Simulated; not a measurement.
Wanted: the native input for a run.

* Task: electrostatic potential
* Functional: PBE
* Potentials or basis: built-in PAW
* Cutoff: 420 eV (not typed: the program's choice for these potentials)
* k mesh: 8 × 8 × 1
* Occupations: fermi-dirac, width 0.05 eV
* Spin: no spin polarisation
* Boundary along the surface normal: isolated
* Miller: [0, 0, 1]
* Bulk formula: HfTe2

HfTe2, a slab with vacuum:

```
Te Hf
1.0
     3.99240    0.00000    0.00000
    -1.99620    3.45752    0.00000
     0.00000    0.00000   25.51058
Te Hf
4 2
Cartesian
  1.9962 1.1525 7.5000
  0.0000 2.3050 10.9782
  1.9962 1.1525 14.5324
  0.0000 2.3050 18.0106
  0.0000 0.0000 9.2391
  0.0000 0.0000 16.2715
```

The cell isn't the ideal one: the (0 0 1) slab of HfTe2, cut from the database cell, not relaxed.

The input as run:

input.yaml

```yaml
crystal:
  lattice:
    - [3.9924001523, 0.0, 0.0]
    - [-1.9962000761, 3.457519954, 0.0]
    - [0.0, 0.0, 25.5105784484]
  atoms:
    - { symbol: Te, position: [0.66666667, 0.33333334, 0.2939956856] }
    - { symbol: Hf, position: [0.0, 0.0, 0.3621677136] }
    - { symbol: Te, position: [0.33333333, 0.66666666, 0.4303397416] }
    - { symbol: Te, position: [0.66666667, 0.33333334, 0.5696602584] }
    - { symbol: Hf, position: [0.0, 0.0, 0.6378322864] }
    - { symbol: Te, position: [0.33333333, 0.66666666, 0.7060043144] }
  periodic: [true, true, false]
hamiltonian:
  xc: pbe
  pseudopotentials: { kind: paw }
kpoints:
  mp_grid: { grid: [8, 8, 1] }
scf:
  occupations: { method: fermi_dirac, width: 0.05 }
output:
  forces: true
  eigenvalues: true
  write_density: true
  write_potential: true
  elf: true
  volumetric_format: npy
```

Potentials or basis: built-in PAW.

The run is started by

```console
$ dft run input.yaml --threads 4 --pin off --max-ram 11264MiB --backend cpu --events-out ev --progress --plain --runs-dir out
```

Results of the run:

```yaml
Largest_force: 0.246 eV/Å
Band_gap_on_the_k_mesh: none (metal or under the smearing width)
```

Run time: 9.1 s on 4 threads of Arm Neoverse V2, on a shared host, peak memory 1.5 GiB.
